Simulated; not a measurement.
Be on a Ga site in GaAs

Theory: DFT LDA, scalar-relativistic, plane waves, PAW. Settings: 420 eV cutoff, 2×2×2 k-mesh, Gaussian smearing of 0.02 eV, collinear spin in charge 0 alone.

Host crystal, relaxed:

```yaml
crystal:
  lattice:
    - [0.00000, 2.80169, 2.80169]
    - [2.80169, 0.00000, 2.80169]
    - [2.80169, 2.80169, 0.00000]
  atoms:
    - { symbol: Ga, position: [0.00000, 0.00000, 0.00000] }
    - { symbol: As, position: [0.75000, 0.75000, 0.75000] }
```

Supercell of 54 atoms, rows in host cell vectors: 0 0 -3; 0 3 -3; 3 0 -3. Atoms relax at the host's cell from a start displaced at random by 0.06 Å near the defect, so other minima may exist. The cell is small, so energies carry finite-size errors of tenths of an eV. The host's Kohn–Sham gap is 0.49 eV.

Starting moments were lost in some runs.

Defect: Be on a Ga site at (0.000, 0.000, 0.000) of the host cell, charge -1.

Task: Give the relaxed supercell.

Result:
```xyz
54
Lattice="-8.4051 -8.4051 0.0000 0.0000 -8.4051 8.4051 -8.4051 0.0000 8.4051" Properties=species:S:1:pos:R:3 pbc="T T T"
Be   -5.5989   -5.6066    0.0002
Ga   -2.8312   -2.8378   -0.0301
Ga    0.0374    0.0307   -0.0298
Ga   -5.5701   -8.3744    2.7679
Ga   -2.8312   -5.6351    2.7679
Ga    0.0072   -2.8076    2.7982
Ga   -5.5701  -11.2429    5.6364
Ga   -2.7911   -8.4143    5.5961
Ga    0.0375   -5.6357    5.6366
Ga   -8.3675   -5.5766    2.7678
Ga   -5.6289   -2.8378    2.7678
Ga   -2.8009    0.0006    2.7981
Ga   -8.3979   -8.4047    5.6063
Ga   -5.5996   -5.6060    5.5957
Ga   -2.8010   -2.8076    5.6062
Ga   -8.3676  -11.2431    8.4340
Ga   -5.5993   -8.4151    8.4048
Ga  -11.1954  -14.0112    8.4048
Ga  -11.2363   -5.5764    5.6365
Ga   -8.4080   -2.7975    5.5960
Ga   -5.6290    0.0308    5.6364
Ga  -11.2362   -8.3744    8.4338
Ga   -8.4086   -5.6060    8.4046
Ga  -14.0046  -11.2021    8.4046
Ga  -11.1961  -11.2027   11.2129
Ga   -8.4079   -8.4143   11.2128
Ga   -5.5993   -5.6061   11.2138
As   -9.8019   -9.8087    4.2022
As   -7.0008   -7.0075    4.1920
As   -4.1982   -4.2046    4.1921
As   -9.7917  -12.6099    7.0033
As   -7.0007   -9.8188    7.0035
As   -4.1969   -7.0085    7.0021
As   -9.7917  -15.4125    9.8061
As   -6.9069  -12.7036    9.7124
As   -4.1980   -9.8188    9.8060
As  -12.6033   -9.7985    7.0032
As   -9.8121   -7.0074    7.0032
As   -7.0022   -4.2034    7.0020
As  -12.6021  -12.6086    9.8071
As   -9.8019   -9.8087    9.7949
As   -7.0019   -7.0085    9.8071
As  -12.6031  -15.4125   12.6175
As   -9.8020  -12.6207   12.6070
As   -6.9900   -9.8085   12.6070
As  -15.4059   -9.7985    9.8061
As  -12.6964   -6.9141    9.7127
As   -9.8121   -4.2045    9.8059
As  -15.4058  -12.6100   12.6174
As  -12.6141   -9.8087   12.6072
As   -9.8020   -6.9963   12.6071
As  -15.3120  -15.3189   15.5022
As  -12.6969  -12.7035   15.5021
As   -9.8020   -9.8084   15.4192
```
Around the defect: 4 As at 2.27 Å. The run ended with a moment of 0.00 μB (no spin polarisation).

Cost: 3 runs of about 3.2 core-hours in all, on Intel Xeon Processor @ 2.50GHz (Skylake/Cascade Lake) (shared hosts).